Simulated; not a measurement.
Superlattices of relaxed bulk HfC (Fm-3m, 12.58 Å³/atom, gap on the mesh 0.00 eV) and ZrC in the same structure; m/n counts planes of the exchanged element, first for HfC. Cell and atoms are relaxed, and the formation energy counts from both relaxed end members.

All numbers below come from an electronic-structure code, DFT PBE, scalar-relativistic, plane waves, PAW.

Cutoff 420 eV; k points 12×12×4 on the computed 12-atom cell (Γ-centred); Gaussian smearing, width 0.10 eV; no spin polarisation.

Start (1/5 along [111]):

```yaml
crystal:
  lattice:
    - [3.32288, 0.00000, 0.00000]
    - [-1.66144, 2.87769, 0.00000]
    - [0.00000, 0.00000, 16.27870]
  atoms:
    - { symbol: C, position: [0.00000, 0.00000, 0.00000] }
    - { symbol: Zr, position: [0.00000, 0.00000, 0.25000] }
    - { symbol: Hf, position: [0.66667, 0.33333, 0.08333] }
    - { symbol: C, position: [0.33333, 0.66667, 0.16667] }
    - { symbol: Zr, position: [0.33333, 0.66667, 0.41667] }
    - { symbol: C, position: [0.66667, 0.33333, 0.33333] }
    - { symbol: C, position: [0.00000, 0.00000, 0.50000] }
    - { symbol: Zr, position: [0.00000, 0.00000, 0.75000] }
    - { symbol: Zr, position: [0.66667, 0.33333, 0.58333] }
    - { symbol: C, position: [0.33333, 0.66667, 0.66667] }
    - { symbol: Zr, position: [0.33333, 0.66667, 0.91667] }
    - { symbol: C, position: [0.66667, 0.33333, 0.83333] }
```

**Question.** Relax it.

**Answer.** The free energy falls by 1 meV/atom.

* formation energy (meV/atom): 0.4
* volume (Å³/atom): 12.97
* gap on the mesh (eV): 0

Relaxed structure:
```yaml
crystal:
  lattice:
    - [3.32272, 0.00000, 0.00000]
    - [-1.66136, 2.87756, 0.00000]
    - [0.00000, 0.00000, 16.28016]
  atoms:
    - { symbol: C, position: [0.00000, 0.00000, 0.00163] }
    - { symbol: Zr, position: [0.00000, 0.00000, 0.24897] }
    - { symbol: Hf, position: [0.66667, 0.33333, 0.08333] }
    - { symbol: C, position: [0.33333, 0.66667, 0.16504] }
    - { symbol: Zr, position: [0.33333, 0.66667, 0.41616] }
    - { symbol: C, position: [0.66667, 0.33333, 0.33251] }
    - { symbol: C, position: [0.00000, 0.00000, 0.49973] }
    - { symbol: Zr, position: [0.00000, 0.00000, 0.75051] }
    - { symbol: Zr, position: [0.66667, 0.33333, 0.58333] }
    - { symbol: C, position: [0.33333, 0.66667, 0.66693] }
    - { symbol: Zr, position: [0.33333, 0.66667, 0.91770] }
    - { symbol: C, position: [0.66667, 0.33333, 0.83415] }
```

Spin-orbit coupling is left out, which matters for the bands of heavy elements.

Small energy differences in metals hang on the k mesh (about 10 mJ/m² or 1 to 2 meV/atom on the mesh of the relaxation).

It took 3.6 min on 2 threads of Intel(R) Xeon(R) Platinum 8375C CPU @ 2.90GHz (Ice Lake), with other jobs on the host, peak memory 1 GiB.